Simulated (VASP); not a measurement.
Runs of VASP 6.6.1 on MnPt. The structure is tetragonal, space group P4/mmm (No. 123). The conventional cell has a = 2.830 Å, b = 2.830 Å, c = 3.660 Å, α = 90.00°, β = 90.00°, γ = 90.00°. Pt (site symmetry 4/mmm) has 8 Mn at 2.71 Å and 4 Pt at 2.83 Å as nearest neighbours. Mn (site symmetry 4/mmm) is surrounded by 8 Pt at 2.71 Å and 4 Mn at 2.83 Å. 

| task | level | cell | cutoff (eV) | smearing | gap on the mesh (eV) | pressure (GPa) | moment (μB) | relaxed volume (Å³/atom) |
| --- | --- | --- | --- | --- | --- | --- | --- | --- |
| relaxation of cell and atoms | PBE+rVV10 | relaxed | 600 | fermi-dirac 0.05 eV | none | 0.0 | 4.43 | 14.96 |
| relaxation of cell and atoms | PBEsol+D3 | relaxed | 600 | fermi-dirac 0.05 eV | none | 0.0 | 3.97 | 13.88 |
| relaxation of cell and atoms | PBE+D4 | relaxed | 600 | fermi-dirac 0.05 eV | none | 0.0 | (b) | 14.73 |
| relaxation of cell and atoms | PBEsol+D3(BJ) | relaxed | 600 | fermi-dirac 0.05 eV | none | 0.0 | (c) | 14.01 |
| relaxation of cell and atoms | PBE+D3(BJ) | relaxed | 600 | fermi-dirac 0.05 eV | none | 0.0 | 4.41 | 14.68 |
| single point | PBE | as given | 520 | gaussian 0.026 eV | none | (a) | 4.18 | - |
| relaxation of cell and atoms | PBE+D3 | relaxed | 600 | fermi-dirac 0.05 eV | none | 0.1 | 4.37 | 14.60 |
| relaxation of cell and atoms | PBE+TS | relaxed | 600 | fermi-dirac 0.05 eV | none | 0.0 | 4.35 | 14.26 |

Alike in all rows: potentials or basis VASP PAW PBE potentials, release 64 (Pt, Mn_pv); spin collinear, ferromagnetic start; k mesh 9 × 9 × 7.

Task: Estimate the missing entries.

Result: (a) 4.5; (b) 4.42; (c) 4.25.

Caveats: pairwise dispersion overbinds metals, which lowers pressure and volume (some runs); the PAW data sets were made with another functional, which shifts forces and pressure a little (some runs); atom-pairwise D2, TS and ULG terms overbind metals (some runs).

A k mesh can miss the band edges, and the runs leave out spin-orbit coupling on Pt.

A gap of «none» marks a metal or a gap under the smearing width.

Timing: 8 timed runs behind this (inputs of 2 atoms) took 50 s to 8 min of wall time each (median 5.6 min), on one MPI rank of Intel Xeon Platinum 8375C (Ice Lake). For example: PBE single point, 50 s; PBE+D4 cell relaxation, 4.1 min; PBEsol+D3 cell relaxation, 4.3 min; PBE+D3(BJ) cell relaxation, 5.5 min; PBE+D3 cell relaxation, 7 min; PBEsol+D3(BJ) cell relaxation, 8 min. Launch command: `mpirun -np 1 vasp_std > vasp.out`. This isn't a like-for-like benchmark. The hosts were shared, so the times are rough.
